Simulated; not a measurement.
# ThIr3B2 (ThB2Ir3-type): zero-pressure volume and bulk modulus with rPW86-PBE + rVV10

The task here is to estimate one member of a computed series from the others.

Method: DFT rPW86-PBE + rVV10, scalar-relativistic, plane waves, PAW.

14 further runs of the same task are left out: 14 set aside as unsound or not needed.

## The starting structure

Symmetry: P6/mmm, No. 191, hexagonal system. Conventional cell: a = 5.454 Å, b = 5.454 Å, c = 3.224 Å, α = 90.00°, β = 90.00°, γ = 120.00°. Th (site symmetry 6/mmm) is surrounded by 6 B at 3.15 Å and 12 Ir at 3.17 Å and 2 Th at 3.22 Å. B (site symmetry -6m2) is surrounded by 6 Ir at 2.25 Å and 3 Th at 3.15 Å. Ir (site symmetry mmm) is surrounded by 4 B at 2.25 Å.

Structure file:

```
CELL_PARAMETERS angstrom
5.45407 0.00000 0.00000
-2.72704 4.72337 0.00000
0.00000 0.00000 3.22400
ATOMIC_POSITIONS crystal
Th 0.00000 0.00000 0.00000
B 0.33333 0.66667 0.00000
B 0.66667 0.33333 0.00000
Ir 0.50000 0.00000 0.50000
Ir 0.50000 0.50000 0.50000
Ir 0.00000 0.50000 0.50000
```

At PBE, an earlier run found 4.48 GPa for this cell of 13.843 Å³/atom (6×6×8 mesh), no gap. The cell is compressed at this level.

The first run:

File input.yaml:

```yaml
crystal:
  lattice:
    - [5.4540726451, 1.0e-10, 0.0]
    - [-2.7270363226, 4.7233654647, 0.0]
    - [0.0, 0.0, 3.223995005]
  atoms:
    - { symbol: Th, position: [0.0, 0.0, 0.0] }
    - { symbol: B, position: [0.3333333333, 0.6666666667, 0.0] }
    - { symbol: B, position: [0.6666666667, 0.3333333333, 0.0] }
    - { symbol: Ir, position: [0.5, 0.0, 0.5] }
    - { symbol: Ir, position: [0.5, 0.5, 0.5] }
    - { symbol: Ir, position: [0.0, 0.5, 0.5] }
basis:
  ecutwfc: 420
  ecutrho_ratio: 4
kpoints:
  mp_grid: { grid: [6, 6, 8] }
hamiltonian:
  xc: { exchange: rpw86, correlation: pbe }
  dispersion: rvv10
scf:
  occupations: { method: gaussian, width: 0.05 }
output:
  forces: true
  stress: true
  eigenvalues: true
relax:
  f_tol: 0.02
  max_steps: 40
  cell: { stress_tol: 0.2, fix: [volume] }
```

Run with:

```console
> dft run input.yaml --threads 8 --pin off --max-ram 12288MiB --backend cpu --events-out ev --progress --plain --runs-dir out
```

Steps of the session up to this table: At the given cell; Stepping to 14.828 Å³/atom; Stepping to 14.410 Å³/atom; Volume × 0.98 of the new zero; Volume × 1.02 of the new zero; Volume × 0.96 of the new zero; Volume × 1.04 of the new zero.

One of the session's tables, all rows but one given; the rest of the session is left out.

It belongs to the step «Energy and pressure against volume». 

| volume (Å³/atom) | energy (meV/atom) | pressure (GPa) |
| --- | --- | --- |
| 13.833 | 18.86 | 10.87 |
| 14.122 | ? | ? |
| 14.410 | 0.00 | 0.00 |
| 14.698 | 4.23 | -4.60 |
| 14.986 | 16.29 | -8.72 |

Q: Estimate the row for volume (Å³/atom) = 14.122 from the others.

Worked estimate for «energy (meV/atom)». A straight line through the neighbours (13.833, 18.86) and (14.410, 0.00) gives 18.86 + (0.00 − 18.86) × (14.122 − 13.833) / (14.410 − 13.833) = 9.41; a parabola fitted to 3 rows on both sides gives 4.86.

The run gave: energy (meV/atom): 4.54; pressure (GPa): 5.14. In «energy (meV/atom)» the line misses by +4.87 and the parabola by +0.32.

Timing: 8 of the runs behind this (inputs of 6 atoms) needed 5 to 6.6 s of wall time each (median 6.2 s), on 8 threads of Arm Neoverse V1. Among them: PBE fixed-volume relaxation, 5 s. The hosts were shared, and the program was a development build.
